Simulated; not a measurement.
Runs of the program on LuP. It takes space group Fm-3m (No. 225, cubic). The conventional cell has a = 5.524 Å, b = 5.524 Å, c = 5.524 Å, α = 90.00°, β = 90.00°, γ = 90.00°. Around Lu (site symmetry m-3m) lie 6 P at 2.76 Å. Around P (site symmetry m-3m) lie 6 Lu at 2.76 Å. The cell comes from a database or a generator and needn't be the stable form of this composition.

```tsv
task	level	potentials or basis	spin	fixed moment (μB)	k mesh	cutoff (eV)	smearing	moments locked	basis error allowed	other keys	mesh quality	gap on the mesh (eV)	pressure (GPa)
band structure	BLYP	all-electron LAPW, inner shells corrected to Dirac's equation	collinear, random start	1.0	8 × 8 × 8	229	gaussian 0.01 eV	-	0.0005 eV/atom	-	not flagged	-	4.2
single point	PBE	all-electron LAPW, scalar-relativistic	off	-	4 × 4 × 4	191	fermi-dirac 0.03 eV	-	0.002 eV/atom	-	coarse	-	0.3
electric field gradients	BLYP+D3(BJ)	all-electron PAW datasets made for the crystal	off	-	8 × 8 × 8	340	fermi-dirac 0.1 eV	-	-	-	not flagged	none	(a)
phonons	PBEsol	all-electron LAPW, scalar-relativistic	collinear, ferromagnetic start, moments held on the sites	-	8 × 8 × 8	269	fermi-dirac 0.1 eV	each atom's moment, at its start value	0.00025 eV/atom	hamiltonian.pseudopotentials.lapw.basis_error = 0.00025	not flagged	none	-
```

Alike in all rows: cell as given.

Task: Estimate the missing entries.

Result: (a) -3.2.

Caveats: some runs use coarse meshes; spin-orbit coupling is left out, which moves the levels of the heavy elements (some runs); the total moment is fixed, so each spin has its own Fermi level (some runs); pairwise dispersion overbinds metals, which lowers pressure and volume (some runs); a metal's response needs a denser mesh (some runs); each atom's moment is held at its typed value, so this isn't a free magnetic state (some runs).

A k mesh can miss the band edges, and the runs leave out spin-orbit coupling on Lu.

A gap of «none» marks a metal or a gap under the smearing width.

The runs don't all hold the same shells in valence.

Run times: 4 timed runs behind this needed 3.4 s to 3.8 min of wall time each, on one thread of Arm Neoverse V1 or Arm Neoverse V2. For example: PBE single point (2 atoms), 3.4 s; BLYP band structure (2 atoms), 30 s; PBEsol phonon run, 3.8 min. Launch command: `dft run input.yaml --threads 1 --pin off --max-ram 2560MiB --backend cpu --events-out ev --progress --plain --runs-dir out`. The times give a sense of scale, and aren't a controlled comparison. The hosts were shared, and the program was a development build.
